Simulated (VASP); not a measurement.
# Settings for CaS: settings of on-the-fly training

CaS, Fm-3m (no. 225), 16 atoms in the cell. PBE, machine-learned force field (on-the-fly training and refit); PAW potentials Ca_pv, S (PBE set). VASP 6.6.1.

Wanted: force error on fresh DFT frames within 15 %.

Atoms in the training cell: 16; Temperature the field is meant for (K): 300; Ensemble of the training: NpT, Langevin, temperature ramp.

The series start from ML_CX: 0; Rule for the threshold: ML_ICRITERIA=1; ML_MHIS: 10. Each series keeps the choices made before it, and each single choice may use up half of a tolerance. Times cover all steps of a run.

## ML_CX

| ML_CX | Force error on fresh DFT frames (meV/Å) |
|---|---|
| 1 | 2.701 |
| 0.5 | 2.637 |
| 0.2 | 2.332 |
| 0 | 2.366 |
| -0.1 | 2.333 |
| -0.2 (reference) | 2.262 |

Chosen: 0.2, the loosest value from which every tighter one stays within half of the tolerance.

## Rule for the threshold

| Rule for the threshold | Force error on fresh DFT frames (meV/Å) |
|---|---|
| ML_ICRITERIA=1 | 2.332 |
| ML_ICRITERIA=2 ML_CX=0.2 | 2.355 |
| ML_ICRITERIA=0 ML_CTIFOR=0.02 | 4.044 |
| ML_ICRITERIA=0 ML_CTIFOR=0.05 | 7.093 |
| ML_CALGO=1 | 10.99 |

Chosen: ML_ICRITERIA=1.

## ML_MHIS

| ML_MHIS | Force error on fresh DFT frames (meV/Å) |
|---|---|
| 10 | 2.332 |
| 3 | 2.929 |
| 5 | 2.385 |
| 20 | 2.368 |

Chosen: 10.

## All choices together

| Input | Force error on fresh DFT frames (meV/Å) |
|---|---|
| 300 steps of NVE from the perfect crystal (naive) | 30.71 |
| chosen settings | 2.332 |
| reference settings throughout | 2.262 |

The tolerance is met.

## The input

INCAR.step1:
```
SYSTEM = CaS
ALGO = Normal
EDIFF = 1E-6
ENCUT = 340
GGA = PE
IBRION = 0
ISIF = 3
ISMEAR = 0
ISYM = 0
KPAR = 4
LANGEVIN_GAMMA = 10 10
LANGEVIN_GAMMA_L = 5
LASPH = .True.
LCHARG = .False.
LREAL = Auto
LWAVE = .False.
MDALGO = 3
ML_CX = 0.2
ML_ICRITERIA = 1
ML_LMLFF = .True.
ML_MB = 1200
ML_MCONF = 600
ML_MHIS = 10
ML_MODE = train
NCORE = 2
NELM = 80
NELMIN = 4
NSW = 2000
NWRITE = 0
PMASS = 100
POTIM = 2
PREC = Normal
RANDOM_SEED = 99 0 0
SIGMA = 0.05
TEBEG = 90
TEEND = 390
```

INCAR.step2:
```
SYSTEM = CaS
LCHARG = .False.
LWAVE = .False.
ML_LMLFF = .True.
ML_MODE = refit
```

INCAR.step3:
```
SYSTEM = CaS
IBRION = 11
ISIF = 2
ISYM = 0
LCHARG = .False.
LWAVE = .False.
ML_IERR = 1
ML_LMLFF = .True.
ML_MODE = run
ML_OUTPUT_MODE = 1
NSW = 14
```

KPOINTS.step1:
```
k-points
0
Monkhorst-Pack
  2 2 2
```

KPOINTS.step2:
```
k-points
0
Gamma
  1 1 1
```

POSCAR.step1:
```
CaS
1.0
    0.000000000000      5.686000000000      5.686000000000
    5.686000000000      0.000000000000      5.686000000000
    5.686000000000      5.686000000000      0.000000000000
Ca S
8 8
Direct
   -0.004066773791      0.001446003948     -0.009908171643
    0.004354419770     -0.003196772222      0.507633408571
    0.002725709124      0.505175231123     -0.011006894724
   -0.013693332384      0.500678960270      0.516571652213
    0.514568238137     -0.012427375241      0.002315536984
    0.502560038742     -0.014834670892      0.496556779484
    0.496981897111      0.495491053593     -0.002131448535
    0.493637553463      0.500142630237      0.505696748627
    0.243548333323      0.239114100324      0.265208493695
    0.245266413360      0.252906412266      0.744384511480
    0.256712399225      0.742887821587      0.243505930645
    0.243986392448      0.751832914652      0.744955642320
    0.749793734899      0.252578256650      0.235905785893
    0.765808478869      0.241753121439      0.746540758921
    0.756163712281      0.732210716552      0.246707855107
    0.739564605966      0.739453018498      0.760895809010
```

POSCAR.step2:
```
CaS
1.0
    0.0000000000      5.6860000000      5.6860000000
    5.6860000000      0.0000000000      5.6860000000
    5.6860000000      5.6860000000      0.0000000000
Ca S
8 8
Direct
    0.0000000000      0.0000000000      0.0000000000
    0.0000000000      0.0000000000      0.5000000000
    0.0000000000      0.5000000000      0.0000000000
    0.0000000000      0.5000000000      0.5000000000
    0.5000000000      0.0000000000      0.0000000000
    0.5000000000      0.0000000000      0.5000000000
    0.5000000000      0.5000000000      0.0000000000
    0.5000000000      0.5000000000      0.5000000000
    0.2500000000      0.2500000000      0.2500000000
    0.2500000000      0.2500000000      0.7500000000
    0.2500000000      0.7500000000      0.2500000000
    0.2500000000      0.7500000000      0.7500000000
    0.7500000000      0.2500000000      0.2500000000
    0.7500000000      0.2500000000      0.7500000000
    0.7500000000      0.7500000000      0.2500000000
    0.7500000000      0.7500000000      0.7500000000
```

POSCAR.step3:
```
CaS
1.0
    0.000000000000      5.732701000000      5.732701000000
    5.732701000000      0.000000000000      5.732701000000
    5.732701000000      5.732701000000      0.000000000000
Ca S
8 8
Direct
    0.003672520000     -0.029739690000      0.005726290000
   -0.018507120000     -0.002256520000      0.507361040000
   -0.024991570000      0.504118710000     -0.003521590000
   -0.026246740000      0.489561340000      0.521437050000
    0.483692270000     -0.007915290000      0.008499710000
    0.491546980000      0.006775970000      0.489047860000
    0.476477970000      0.494935640000     -0.001777730000
    0.480445490000      0.495647250000      0.494268400000
    0.225590800000      0.257405360000      0.238427930000
    0.257464030000      0.238558530000      0.743133090000
    0.231238450000      0.755544160000      0.236174010000
    0.231778760000      0.750704800000      0.742145200000
    0.739833340000      0.234308810000      0.258249690000
    0.737937000000      0.237980370000      0.750701880000
    0.726425780000      0.739528430000      0.255080540000
    0.722992630000      0.750035990000      0.759906310000
```

POSCAR.test:
```
 -0.044279720000    0.041313700000   -0.012742320000
 -0.046480890000    0.053120890000    0.481245950000
 -0.065589050000    0.535978710000   -0.010286400000
 -0.042757840000    0.534413800000    0.473429230000
  0.458905670000    0.056422820000   -0.020701380000
  0.461009850000    0.022540930000    0.494063520000
  0.448616090000    0.550748260000   -0.008673830000
  0.436068830000    0.552042890000    0.490663110000
  0.199354170000    0.292863550000    0.230295630000
  0.202191160000    0.310092830000    0.723183590000
  0.185028130000    0.811274500000    0.220512190000
  0.196627160000    0.790281950000    0.739843000000
  0.701434620000    0.296269260000    0.235264750000
  0.707497400000    0.296504630000    0.726982120000
  0.686516170000    0.801739610000    0.233992860000
  0.700860350000    0.777286000000    0.738757110000

 -0.086522270000    0.047467890000   -0.028390270000
 -0.075045620000    0.051337620000    0.467418380000
 -0.087316720000    0.557599020000   -0.029032290000
 -0.082089390000    0.570525750000    0.480004010000
  0.411768910000    0.053133390000   -0.020321330000
  0.419836730000    0.056383930000    0.482197910000
  0.419949550000    0.532810190000   -0.020068060000
  0.433013050000    0.536315190000    0.460177530000
  0.148128070000    0.290285170000    0.226774600000
  0.162120530000    0.306940820000    0.712918000000
  0.172340440000    0.793830030000    0.227392600000
  0.163588170000    0.794051120000    0.735205520000
  0.654708800000    0.305972810000    0.216153290000
  0.646010960000    0.293359150000    0.735671860000
  0.657958510000    0.799579820000    0.253685360000
  0.675845980000    0.808887180000    0.714560180000

 -0.129213420000    0.071949490000   -0.006614360000
 -0.127016920000    0.042969120000    0.517998540000
 -0.106179480000    0.546945430000   -0.010834350000
 -0.113174470000    0.546560460000    0.503998400000
  0.390329510000    0.018431990000    0.035378710000
  0.399340380000    0.049691850000    0.497249310000
  0.383281860000    0.567225820000   -0.008036420000
  0.387605560000    0.530864050000    0.527851030000
  0.141151710000    0.297803290000    0.265377690000
  0.140447660000    0.290887410000    0.760021230000
  0.142455160000    0.769991810000    0.292642860000
  0.133825490000    0.806413210000    0.753501670000
  0.641812220000    0.317671590000    0.235977180000
  0.626953360000    0.294908940000    0.750283810000
  0.656567740000    0.796224410000    0.258520600000
  0.615544570000    0.790717810000    0.776268450000

 -0.081814910000    0.007889900000   -0.008807520000
 -0.099171540000    0.003501280000    0.513228880000
 -0.114275970000    0.493410920000    0.029138420000
 -0.095801540000    0.500810380000    0.490521750000
  0.388301070000   -0.018461530000    0.017886480000
  0.400537720000    0.014523640000    0.512679480000
  0.408423930000    0.502147030000    0.000594500000
  0.411631740000    0.517719030000    0.489096430000
  0.157138160000    0.235128660000    0.265583250000
  0.143705390000    0.287651980000    0.726515930000
  0.127051920000    0.761600270000    0.254841980000
  0.145864910000    0.779677450000    0.740576220000
  0.645729200000    0.266316780000    0.240185930000
  0.643255990000    0.232641630000    0.767530930000
  0.641093840000    0.757873390000    0.253599910000
  0.665352510000    0.741799260000    0.753044940000

 -0.071723250000    0.008626640000   -0.012127400000
 -0.096674270000    0.011133430000    0.483523480000
 -0.060937650000    0.491337810000    0.012584580000
 -0.087779540000    0.504420490000    0.507118170000
  0.413613760000   -0.015061250000    0.012376820000
  0.421966110000    0.007516050000    0.510290020000
  0.420683710000    0.487994080000   -0.000845660000
  0.429188550000    0.501186590000    0.503758850000
  0.166594390000    0.246824690000    0.258679910000
  0.174928070000    0.266366410000    0.740970170000
  0.168665640000    0.743426540000    0.241248850000
  0.178474420000    0.756045880000    0.735070130000
  0.672081130000    0.234574550000    0.254102120000
  0.682285480000    0.251073140000    0.734934550000
  0.667687770000    0.750545320000    0.242869910000
  0.674077220000    0.742644870000    0.744699100000

 -0.063142000000   -0.016005490000    0.046073570000
 -0.064939160000   -0.047684140000    0.544090010000
 -0.084889510000    0.459543950000    0.050380320000
 -0.069865030000    0.463875890000    0.543497950000
  0.442951230000   -0.026735550000    0.018111010000
  0.452276630000   -0.026059080000    0.520551020000
  0.421609480000    0.449089520000    0.023677430000
  0.425803160000    0.460962100000    0.549742860000
  0.185486660000    0.202763650000    0.280171050000
  0.189202320000    0.203300000000    0.792248580000
  0.191088670000    0.701877600000    0.304645370000
  0.187395810000    0.711450600000    0.790977970000
  0.686903570000    0.220390110000    0.278261500000
  0.704791030000    0.198890410000    0.784801030000
  0.702573790000    0.717710950000    0.262797290000
  0.693745160000    0.706475350000    0.776498740000

 -0.069413130000   -0.030721110000    0.023439280000
 -0.058000790000   -0.038386410000    0.508633860000
 -0.037965270000    0.456527250000    0.035637300000
 -0.084453260000    0.488056100000    0.528105100000
  0.401476490000   -0.017910090000    0.039313070000
  0.425148790000   -0.033243580000    0.527584990000
  0.462655460000    0.467308140000    0.026495790000
  0.453175950000    0.464300210000    0.519679910000
  0.184438660000    0.208246840000    0.273331640000
  0.182051300000    0.230111790000    0.762869860000
  0.188411900000    0.714892270000    0.269568940000
  0.201894300000    0.708879300000    0.775397140000
  0.686390390000    0.204009340000    0.287464940000
  0.680687120000    0.236156620000    0.774694710000
  0.705738460000    0.709981470000    0.264308580000
  0.696895080000    0.719002200000    0.778282300000

 -0.096239130000   -0.035761640000    0.039759450000
 [... further structures ...]
```

Commands (each step's output is kept before the next begins):
```
cat potpaw_PBE.64/Ca_pv/POTCAR potpaw_PBE.64/S/POTCAR > POTCAR
# POSCAR: the crystal's sites, moved at random by about 0.06 A along each axis
cp INCAR.step1 INCAR
cp KPOINTS.step1 KPOINTS
cp POSCAR.step1 POSCAR
mpirun -np 8 vasp_std > vasp.out
cp ML_ABN ML_AB
cp INCAR.step2 INCAR
cp KPOINTS.step2 KPOINTS
cp POSCAR.step2 POSCAR
mpirun -np 8 vasp_gam > vasp.out
cp ML_FFN ML_FF
# POSCAR.test: 13 further structures after the one in POSCAR, taken evenly from XDATCAR of a force-field run
cp INCAR.step3 INCAR
cp POSCAR.step3 POSCAR
mpirun -np 8 vasp_gam < POSCAR.test > vasp.out
```

Limits: The test rests on 14 frames at one temperature; the test cell has the volume that a training at zero pressure met near that temperature, so trainings at fixed volume, where shown, are tested outside theirs.

The chosen input took VASP 6.6.1 914 s on 8 cores (AMD EPYC 9R45 (Zen 5)), a shared host.

## An input that fails: stops at the limit of local references

VASP's message: Not enough storage reserved for local reference configurations, please increase ML_MB. If you intend to keep the current storage size you may use ML_LBASIS_DISCARD=.TRUE. to enable automatic discarding. Alternatively, copy ML_ABN to ML_AB and continue with a 10 times increased ML_EPS_LOW (however, keep EPS_LOW<1E-7). This force ….

Changes against the starting input:
```
- ML_MB = 1200
+ ML_MB = 60
+ ML_LBASIS_DISCARD = False
```
